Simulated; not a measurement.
**Quadrupolar parameters in SiO2**

The cell is a computed structure from the Materials Project (it need not be an observed phase).

Space group P2_1 (No. 4); a = 4.9308, b = 8.1797, c = 5.0051 Å, β = 118.37°.

| site | Wyckoff | site symmetry | x | y | z |
| --- | --- | --- | --- | --- | --- |
| Si1 | 2a | 1 | 0.5815 | 0.9378 | 0.3495 |
| Si2 | 2a | 1 | 0.7458 | 0.5637 | 0.3062 |
| O5 | 2a | 1 | 0.4512 | 0.9463 | 0.5902 |
| O6 | 2a | 1 | 0.6508 | 0.7507 | 0.3094 |
| O7 | 2a | 1 | 0.1091 | 0.5454 | 0.5341 |
| O8 | 2a | 1 | 0.6775 | 0.5113 | 0.9694 |

One atom of each set is listed.

Level of theory: DFT, PBE, plane waves and PAW, scalar-relativistic, 420 eV cutoff, Γ-centred 5×3×5 k-points, Fermi–Dirac smearing 0.02 eV.

Conventions: |V_zz| ≥ |V_yy| ≥ |V_xx|, η = (V_xx − V_yy)/V_zz, C_Q = eQV_zz/h.

O-17: I = 5/2, Q = -25.58 mb. Nuclear quadrupole moments: year-2017 set (Pyykkö).

| site | atoms | first shell | V_xx, V_yy, V_zz (10²¹ V/m²) | η | C_Q (MHz) |
| --- | --- | --- | --- | --- | --- |
| Si1 | 2 | 4 O at 1.60–1.61 Å | -0.095, -0.30, 0.40 | 0.53 | – |
| Si2 | 2 | 4 O at 1.60–1.62 Å | -0.15, -0.22, 0.37 | 0.21 | – |
| O5 | 2 | 2 Si at 1.61–1.62 Å, angle 141° | -3.50, -5.54, 9.05 | 0.23 | -5.60 |
| O6 | 2 | 2 Si at 1.60 Å, angle 174° | -4.93, -5.23, 10.15 | 0.03 | -6.28 |
| O7 | 2 | 2 Si at 1.61 Å, angle 148° | -4.00, -5.40, 9.40 | 0.15 | -5.81 |
| O8 | 2 | 2 Si at 1.61 Å, angle 144° | -3.67, -5.52, 9.19 | 0.20 | -5.68 |

At O5, O7 and O8 V_zz runs parallel to the line that joins its two neighbours (within 1°) in each case. At O6 V_zz points along the line of its two bonds (within 1°).

Si has no stable isotope with a ground-state quadrupole moment in the table, so no C_Q is given.

At this cell the principal stresses reach 5 GPa in size with PBE, which can matter for small gradients. The largest force is 0.3 eV/Å, so the atoms aren't at the calculated equilibrium and relaxing them would move these values.

The run behind this (12 atoms in its input) needed 31 s of wall time on one thread of Arm Neoverse V1. The command was `dft run input.yaml --threads 1 --pin off --max-ram 2560MiB --backend cpu --events-out ev --progress --plain --runs-dir out`. The host was shared with other jobs. The program was a development build.
